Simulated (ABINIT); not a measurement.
# Te2Pd (Merenskyite) (P-3m1) in ABINIT: single point with PBE

Aim: the single point of Te2Pd (Merenskyite) with PBE.

Program: ABINIT 10.8.3 (patched build). These are calculated values, not measurements. Logs are shortened: lines on timing, memory, paths and dates and some standing lists are left out, and cuts for length are marked. The log counts tension as positive stress, the text compression.

### 1 Starting point

Symmetry: P-3m1, No. 164, trigonal system. Conventional cell: a = 4.037 Å, b = 4.037 Å, c = 5.126 Å, α = 90.00°, β = 90.00°, γ = 120.00°. Te (site symmetry 3m) is surrounded by 3 Pd at 2.66 Å. Pd (site symmetry -3m) has 6 Te at 2.66 Å as nearest neighbours.

### 2 Single point, PBE

run.abi

```
pp_dirpath "./"
pseudos "Te.upf, Pd.upf"

acell 3*1.0 Angstrom
rprim
     4.0365000000     0.0000000000     0.0000000000
    -2.0182500000     3.4957115424     0.0000000000
     0.0000000000     0.0000000000     5.1262000000
ntypat 2
znucl 52 46
natom 3
typat 1 1 2
xred
     0.6666666667     0.3333333333     0.7500000000
     0.3333333333     0.6666666667     0.2500000000
     0.0000000000     0.0000000000     0.0000000000

ecut 41.0

kptopt 1
ngkpt 6 6 4
nshiftk 1
shiftk 0.0 0.0 0.0

ixc 11

nband 30
occopt 3
tsmear 0.00183747

nstep 100
tolvrs 1.0e-10

iomode 3
prtwf 0
prtden 0
prteig 0
prtebands 0
```

Potentials or basis: PseudoDojo NC SR PBE v0.4.1 standard.

Command:

```
$ abinit run.abi > log 2>&1
```

run.abo:

```text
.Version 10.8.3 of ABINIT
 Symmetries : space group P-3 m 1 (#164); Bravais hP (primitive hexag.)
================================================================================
 Values of the parameters that define the memory need of the present run
     intxc =       0    ionmov =       0      iscf =       7    lmnmax =       6
     lnmax =       6     mgfft =      60  mpssoang =       3    mqgrid =    3001
     natom =       3  nloc_mem =       1    nspden =       1   nspinor =       1
    nsppol =       1      nsym =      12    n1xccc =    2501    ntypat =       2
    occopt =       3   xclevel =       2
       mpw =        6146          nfft =      121500          nkpt =          24
================================================================================
================================================================================

--------------------------------------------------------------------------------
------------- Echo of variables that govern the present computation ------------
--------------------------------------------------------------------------------
 -outvars: echo values of preprocessed input variables --------
            acell      1.8897261259E+00  1.8897261259E+00  1.8897261259E+00 Bohr
              amu      1.27600000E+02  1.06420000E+02
             ecut      4.10000000E+01 Hartree
              ixc          11
         kptrlatt        6    0    0      0    6    0      0    0    4
          kptrlen      3.87484563E+01
            natom           3
            nband          30
            ngfft          45      45      60
             nkpt          24
            nstep         100
             nsym          12
           ntypat           2
           occopt           3
           prtden           0
        prtebands           0
           prteig           0
            prtwf           0
            rprim      4.0365000000E+00  0.0000000000E+00  0.0000000000E+00
                      -2.0182500000E+00  3.4957115424E+00  0.0000000000E+00
                       0.0000000000E+00  0.0000000000E+00  5.1262000000E+00
          spgroup         164
           tolvrs      1.00000000E-10
           tsmear      1.83747000E-03 Hartree
            typat      1  1  2
           xangst      2.0182500000E+00  1.1652371808E+00  3.8446500000E+00
                      -5.4469403258E-16  2.3304743616E+00  1.2815500000E+00
                       0.0000000000E+00  0.0000000000E+00  0.0000000000E+00
            xcart      3.8139397536E+00  2.2019791434E+00  7.2653355500E+00
                      -1.0293225440E-15  4.4039582869E+00  2.4217785167E+00
                       0.0000000000E+00  0.0000000000E+00  0.0000000000E+00
             xred      6.6666666667E-01  3.3333333333E-01  7.5000000000E-01
                       3.3333333333E-01  6.6666666667E-01  2.5000000000E-01
                       0.0000000000E+00  0.0000000000E+00  0.0000000000E+00
            znucl       52.00000   46.00000

================================================================================

 chkinp: Checking input parameters for consistency.

================================================================================
== DATASET  1 ==================================================================

--- !DatasetInfo
iteration_state: {dtset: 1, }
dimensions: {natom: 3, nkpt: 24, mband: 30, nsppol: 1, nspinor: 1, nspden: 1, mpw: 6146, }
cutoff_energies: {ecut:  41.0, pawecutdg:  -1.0, }
electrons: {nelect:   5.00000000E+01, charge:   0.00000000E+00, occopt:   3.00000000E+00, tsmear:   1.83747000E-03, }
meta: {optdriver: 0, ionmov: 0, optcell: 0, iscf: 7, paral_kgb: 0, }
...

 Exchange-correlation functional for the present dataset will be:
  GGA: Perdew-Burke-Ernzerhof functional - ixc=11
  J.P.Perdew, K.Burke, M.Ernzerhof, PRL 77, 3865 (1996)

 Real(R)+Recip(G) space primitive vectors, cartesian coordinates (Bohr,Bohr^-1):
 R(1)=  7.6278795  0.0000000  0.0000000  G(1)=  0.1310980  0.0756895  0.0000000
 R(2)= -3.8139398  6.6059374  0.0000000  G(2)=  0.0000000  0.1513790  0.0000000
 R(3)=  0.0000000  0.0000000  9.6871141  G(3)=  0.0000000  0.0000000  0.1032299
 Unit cell volume ucvol=  4.8812685E+02 bohr^3
 Angles (23,13,12)=  9.00000000E+01  9.00000000E+01  1.20000000E+02 degrees

 getcut: wavevector=  0.0000  0.0000  0.0000  ngfft=  45  45  60
         ecut(hartree)=     41.000   => boxcut(ratio)=   2.00121

--- Pseudopotential description ------------------------------------------------
- pspini: atom type   1  psp file is ./Te.upf
12 -101130 2 -1 1294                          pspcod,pspxc,lmax,lloc,mmax
     nproj     2     2     2

- pspini: atom type   2  psp file is ./Pd.upf
12 -101130 2 -1 1252                          pspcod,pspxc,lmax,lloc,mmax
     nproj     2     2     2

   4.97721112E+03                                ecore*ucvol(ha*bohr**3)
--------------------------------------------------------------------------------

================================================================================

--- !BeginCycle
iteration_state: {dtset: 1, }
solver: {iscf: 7, nstep: 100, nline: 4, wfoptalg: 0, }
tolerances: {tolvrs: 1.00E-10, }
...

     iter   Etot(hartree)      deltaE(h)  residm     vres2
 ETOT  1  -343.81132646412    -3.438E+02 3.170E-01 8.265E+03
 ETOT  2  -343.14252867312     6.688E-01 3.793E-02 1.677E+04
 ETOT  3  -345.03102053098    -1.888E+00 1.994E-02 1.804E+03
 ETOT  4  -345.18111006222    -1.501E-01 1.542E-02 4.733E+02
 ETOT  5  -345.23380488465    -5.269E-02 1.854E-03 1.345E+01
 ETOT  6  -345.23525577021    -1.451E-03 1.148E-03 1.643E+00
 ETOT  7  -345.23545559603    -1.998E-04 2.950E-04 5.435E-02
 ETOT  8  -345.23546186585    -6.270E-06 2.744E-03 9.633E-04
 ETOT  9  -345.23546192198    -5.612E-08 4.286E-03 5.013E-04
 ETOT 10  -345.23546196738    -4.540E-08 3.921E-04 9.355E-05
 ETOT 11  -345.23546197867    -1.129E-08 3.970E-04 5.239E-07
 ETOT 12  -345.23546197873    -6.156E-11 1.064E-04 4.580E-08
 ETOT 13  -345.23546197873     5.684E-13 6.469E-05 2.960E-11

 At SCF step   13       vres2   =  2.96E-11 < tolvrs=  1.00E-10 =>converged.

 Cartesian components of stress tensor (hartree/bohr^3)
  sigma(1 1)= -2.59306228E-04  sigma(3 2)=  0.00000000E+00
  sigma(2 2)= -2.59306228E-04  sigma(3 1)=  0.00000000E+00
  sigma(3 3)= -2.15926464E-04  sigma(2 1)=  0.00000000E+00

--- !ResultsGS
iteration_state: {dtset: 1, }
comment   : Summary of ground state results
lattice_vectors:
- [  7.6278795,   0.0000000,   0.0000000, ]
- [ -3.8139398,   6.6059374,   0.0000000, ]
- [  0.0000000,   0.0000000,   9.6871141, ]
lattice_lengths: [   7.62788,    7.62788,    9.68711, ]
lattice_angles: [ 90.000,  90.000, 120.000, ] # degrees, (23, 13, 12)
lattice_volume:   4.8812685E+02
convergence: {deltae:  5.684E-13, res2:  2.960E-11, residm:  6.469E-05, diffor: null, }
etotal    :  -3.45235462E+02
entropy   :   0.00000000E+00
fermie    :   2.91972357E-01
cartesian_stress_tensor: # hartree/bohr^3
- [ -2.59306228E-04,   0.00000000E+00,   0.00000000E+00, ]
- [  0.00000000E+00,  -2.59306228E-04,   0.00000000E+00, ]
- [  0.00000000E+00,   0.00000000E+00,  -2.15926464E-04, ]
pressure_GPa:   7.2036E+00
xred      :
- [  6.6667E-01,   3.3333E-01,   7.5000E-01, Te]
- [  3.3333E-01,   6.6667E-01,   2.5000E-01, Te]
- [  0.0000E+00,   0.0000E+00,   0.0000E+00, Pd]
cartesian_forces: # hartree/bohr
- [ -1.88266929E-28,   1.63043944E-28,  -1.96797194E-02, ]
- [  2.35333662E-28,  -2.44565915E-28,   1.96797194E-02, ]
- [ -4.70667323E-29,   8.15219718E-29,  -0.00000000E+00, ]
force_length_stats: {min:   9.41334647E-29, max:   1.96797194E-02, mean:   1.31198129E-02, }
...

 Integrated electronic density in atomic spheres:
 ------------------------------------------------
 Atom  Sphere_radius  Integrated_density
    1        2.00000         11.92593287
    2        2.00000         11.92593287
    3        2.00000         15.30034366
================================================================================

 ----iterations are completed or convergence reached----

 Mean square residual over all n,k,spin=   29.984E-08; max=  64.686E-06
 reduced coordinates (array xred) for    3 atoms
       0.666666666667      0.333333333333      0.750000000000
       0.333333333333      0.666666666667      0.250000000000
       0.000000000000      0.000000000000      0.000000000000
 rms dE/dt=  8.9868E-02; max dE/dt=  1.9064E-01; dE/dt below (all hartree)
    1       0.000000000000     -0.000000000000      0.190639686264
    2      -0.000000000000      0.000000000000     -0.190639686264
    3       0.000000000000      0.000000000000      0.000000000000

 cartesian coordinates (angstrom) at end:
    1      2.01825000000000     1.16523718080000     3.84465000000000
    2     -0.00000000000000     2.33047436160000     1.28155000000000
    3      0.00000000000000     0.00000000000000     0.00000000000000

 cartesian forces (hartree/bohr) at end:
    1     -0.00000000000000     0.00000000000000    -0.01967971936247
    2      0.00000000000000    -0.00000000000000     0.01967971936247
    3     -0.00000000000000     0.00000000000000    -0.00000000000000
 frms,max,avg= 9.2771087E-03 1.9679719E-02   0.000E+00  0.000E+00  0.000E+00 h/b

 cartesian forces (eV/Angstrom) at end:
    1     -0.00000000000000     0.00000000000000    -1.01197185765860
    2      0.00000000000000    -0.00000000000000     1.01197185765860
    3     -0.00000000000000     0.00000000000000    -0.00000000000000
 frms,max,avg= 4.7704811E-01 1.0119719E+00   0.000E+00  0.000E+00  0.000E+00 e/A
 length scales=  1.889726125908  1.889726125908  1.889726125908 bohr
              =  1.000000000000  1.000000000000  1.000000000000 angstroms
 Fermi (or HOMO) energy (hartree) =   0.29197   Average Vxc (hartree)=  -0.41036
 Eigenvalues (hartree) for nkpt=  24  k points:
 kpt#   1, nband= 30, wtk=  0.00694, kpt=  0.0000  0.0000  0.0000 (reduced coord)
  -2.84906   -1.59202   -1.59202   -1.58727   -1.08684   -1.08684   -1.08667   -1.08648
  -1.08592   -1.08592   -1.08566   -1.08566   -1.08556   -1.08556   -0.21561   -0.09021
   0.05906    0.08802    0.08802    0.15423    0.15423    0.20093    0.28120    0.28120
   0.31973    0.31973    0.35375    0.39914    0.48216    0.52195
      occupation numbers for kpt#   1
   2.00000    2.00000    2.00000    2.00000    2.00000    2.00000    2.00000    2.00000
   2.00000    2.00000    2.00000    2.00000    2.00000    2.00000    2.00000    2.00000
   2.00000    2.00000    2.00000    2.00000    2.00000    2.00000    1.99432    1.99432
   0.00000    0.00000    0.00000    0.00000    0.00000    0.00000
 prteigrs : prtvol=0 or 1, do not print more k-points.

--- !EnergyTerms
iteration_state     : {dtset: 1, }
comment             : Components of total free energy in Hartree
kinetic             :  1.59682865356322E+02
hartree             :  8.96616374368254E+01
xc                  : -7.05170918913702E+01
Ewald energy        : -2.08257714738149E+02
psp_core            :  1.01965527297246E+01
local_psp           : -2.68250997969290E+02
non_local_psp       : -5.77501759191893E+01
internal            : -3.45234924995127E+02
'-kT*entropy'       : -5.36983599658276E-04
total_energy        : -3.45235461978726E+02
total_energy_eV     : -9.39433550171281E+03
band_energy         : -3.47350414453995E+01
...

 Cartesian components of stress tensor (hartree/bohr^3)
  sigma(1 1)= -2.59306228E-04  sigma(3 2)=  0.00000000E+00
  sigma(2 2)= -2.59306228E-04  sigma(3 1)=  0.00000000E+00
  sigma(3 3)= -2.15926464E-04  sigma(2 1)=  0.00000000E+00

-Cartesian components of stress tensor (GPa)         [Pressure=  7.2036E+00 GPa]
- sigma(1 1)= -7.62905262E+00  sigma(3 2)=  0.00000000E+00
- sigma(2 2)= -7.62905262E+00  sigma(3 1)=  0.00000000E+00
- sigma(3 3)= -6.35277590E+00  sigma(2 1)=  0.00000000E+00

== END DATASET(S) ==============================================================
================================================================================

 -outvars: echo values of variables after computation  --------
            acell      1.8897261259E+00  1.8897261259E+00  1.8897261259E+00 Bohr
           etotal     -3.4523546198E+02
            fcart     -1.8826692936E-28  1.6304394352E-28 -1.9679719362E-02
                       2.3533366170E-28 -2.4456591527E-28  1.9679719362E-02
                      -4.7066732340E-29  8.1521971758E-29 -0.0000000000E+00
            rprim      4.0365000000E+00  0.0000000000E+00  0.0000000000E+00
                      -2.0182500000E+00  3.4957115424E+00  0.0000000000E+00
                       0.0000000000E+00  0.0000000000E+00  5.1262000000E+00
           strten     -2.5930622788E-04 -2.5930622817E-04 -2.1592646395E-04
                       0.0000000000E+00  0.0000000000E+00  0.0000000000E+00
           xangst      2.0182500000E+00  1.1652371808E+00  3.8446500000E+00
                      -5.4469403258E-16  2.3304743616E+00  1.2815500000E+00
                       0.0000000000E+00  0.0000000000E+00  0.0000000000E+00
             xred      6.6666666667E-01  3.3333333333E-01  7.5000000000E-01
                       3.3333333333E-01  6.6666666667E-01  2.5000000000E-01
                       0.0000000000E+00  0.0000000000E+00  0.0000000000E+00
 Calculation completed.
```

Run time: 2.7 min. Hardware: 1 thread of Arm Neoverse V2, shared host; peak memory 0.15 GiB.

What came out:

* Free energy: -9394.3355 eV
* Pressure: 7.2 GPa
* Largest force: 1.012 eV/Å
* Band gap on the k mesh: none (metal or under the smearing width)
* Valence electrons inside the program's atomic spheres: Te 11.93; Pd 15.30

Forces in eV/Å, atoms in the order of the input:
```
Te   0.000  0.000 -1.012
Te   0.000  0.000  1.012
Pd   0.000  0.000  0.000
```

Caveat: the cell's inner coordinates are idealised or old, which leaves forces on the atoms.
